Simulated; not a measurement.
Trial inputs on YHSe

The reference input for the program (plane-wave DFT with PAW):

```yaml
crystal:
  lattice:
    - [3.8409313358, 0.0, 0.0]
    - [-1.9204656679, 3.326344111, 0.0]
    - [0.0, 0.0, 3.91554956]
  atoms:
    - { symbol: "Y", position: [0.0, 0.0, 0.0] }
    - { symbol: H, position: [0.33333333, 0.66666667, 0.0] }
    - { symbol: Se, position: [0.66666667, 0.33333333, 0.5] }
basis:
  ecutwfc: 420
kpoints:
  mp_grid: { grid: [6, 6, 4] }
hamiltonian:
  xc: pbe
scf:
  occupations: { method: gaussian, width: 0.1 }
output:
  forces: true
  stress: true
  eigenvalues: true
```

Command:

```bash
dft run input.yaml --threads 1 --pin off --max-ram 1331MiB --backend cpu --events-out ev --progress --plain --runs-dir out
```

The run converges in 6 SCF iterations on 21 irreducible k-points: pressure 0.21 GPa, gap on the sampled k-points 1.54 eV.

Settings here are deliberately varied, not converged. Each trial's input is given as a difference from the reference's; energies are extrapolated to zero smearing where there is one, and pressure is positive in compression.

**Question.** Trial 1:

```diff
 basis:
+  ecutrho_ratio: 12
 kpoints:
-  mp_grid: { grid: [6, 6, 4] }
+  mp_grid: { grid: [3, 3, 1] }
```

How does this run end?

**Answer.** The run converges in 7 SCF iterations on 3 irreducible k-points: energy 591 meV per atom above the reference, pressure 6.51 GPa, gap on the sampled k-points 2.32 eV.

**Question.** Trial 2:

```diff
 basis:
-  ecutwfc: 420
+  ecutwfc: "20 Ry"
 hamiltonian:
-  xc: pbe
+  xc: blyp
 scf:
+  lower_state_search: standard
```

What does the program give?

**Answer.** The run converges in 6 SCF iterations on 21 irreducible k-points: pressure 4.40 GPa, gap on the sampled k-points 1.80 eV. It warns that the cutoff lies under the recommended one, 420 eV for these potentials.

**Question.** Trial 3:

```diff
 basis:
-  ecutwfc: 420
+  ecutwfc: "16 Ha"
 scf:
+  lower_state_search: heavy
+  max_iter: 100
```

How does this run end?

**Answer.** The program refuses the input:

```text
Error: YAML parse error: error: line 18 column 3: unknown variant `heavy`, expected one of off, light, standard, full
```

Next try, with these keys changed back:

```diff
 scf:
-  lower_state_search: heavy
```

The run converges in 6 SCF iterations on 21 irreducible k-points: energy 0.21 meV per atom below the reference, pressure 0.21 GPa, gap on the sampled k-points 1.54 eV.

**Question.** Trial 4 (one atom moved):

```diff
 crystal:
   atoms:
-    - { symbol: Se, position: [0.66666667, 0.33333333, 0.5] }
+    - { symbol: Se, position: [0.718737371, 0.3333333333, 0.5] }
 hamiltonian:
-  xc: pbe
+  xc: pbesol
 scf:
+  n_extra_bands: 1
```

What happens?

**Answer.** The run converges in 6 SCF iterations on 60 irreducible k-points: pressure -2.50 GPa, largest force 0.995 eV/Å, gap on the sampled k-points 1.37 eV.

**Question.** Trial 5:

```diff
 basis:
-  ecutwfc: 420
+  ecutwfc: 30
 kpoints:
-  mp_grid: { grid: [6, 6, 4] }
+  mp_grid: { grid: [3, 3, 4], shift: [0.81, 0.48, 0.88] }
 scf:
+  max_iter: 54
```

What happens?

**Answer.** The run converges in 9 SCF iterations on 36 irreducible k-points: energy 749 eV per atom above the reference, pressure -2040 GPa (unreliable at so low a cutoff), largest force 0.441 eV/Å (unreliable too), no gap. It warns that the cutoff lies under the recommended one, 420 eV for these potentials; that the mesh lowers the symmetry.

**Question.** Trial 6:

```diff
 kpoints:
-  mp_grid: { grid: [6, 6, 4] }
+  mp_grid: { grid: [3, 3, 1] }
```

What happens?

**Answer.** The run converges in 7 SCF iterations on 3 irreducible k-points: energy 591 meV per atom above the reference, pressure 6.51 GPa, gap on the sampled k-points 2.32 eV.

**Question.** Trial 7:

```diff
 crystal:
   atoms:
-    - { symbol: "Y", position: [0.0, 0.0, 0.0] }
+    - { symbol: "Y", position: [0.0, 0.0, 0.0], spin: 5.0 }
 scf:
+  lower_state_search: "off"
 output:
+  populations: true
+magnetization:
+  spin_polarized: true
+  magnetic_field: [0, 0, 10]
```

What does the program give?

**Answer.** The program refuses the input:

```text
Error: inconsistent input (magnetization.magnetic_field, magnetization.spin_polarized): is a list, and a spin_polarized run has one axis for its moments and the field — type the one component along it in T, or set noncollinear: true in place of spin_polarized: true
```

**Question.** Trial 8:

```diff
 crystal:
+  symmetry: { tolerance: 0.01 }
 basis:
-  ecutwfc: 420
+  ecutwfc: 240
 scf:
+  convergence: { dr2_threshold: "1e-8 eV" }
```

What happens?

**Answer.** The run converges in 7 SCF iterations on 21 irreducible k-points: energy 263 meV per atom above the reference, pressure -0.01 GPa (unreliable at so low a cutoff), gap on the sampled k-points 1.56 eV. It warns that the cutoff lies under the recommended one, 420 eV for these potentials; that the SCF threshold is loose for the stress.

Wall times with 3 atoms in the input, where recorded: PBE single point (6 runs), 1.7 to 4.6 s each; BLYP single point, 3.2 s; PBEsol single point, 8.4 s. They ran on one thread (processor not recorded). This isn't a like-for-like benchmark. The program was a development build.
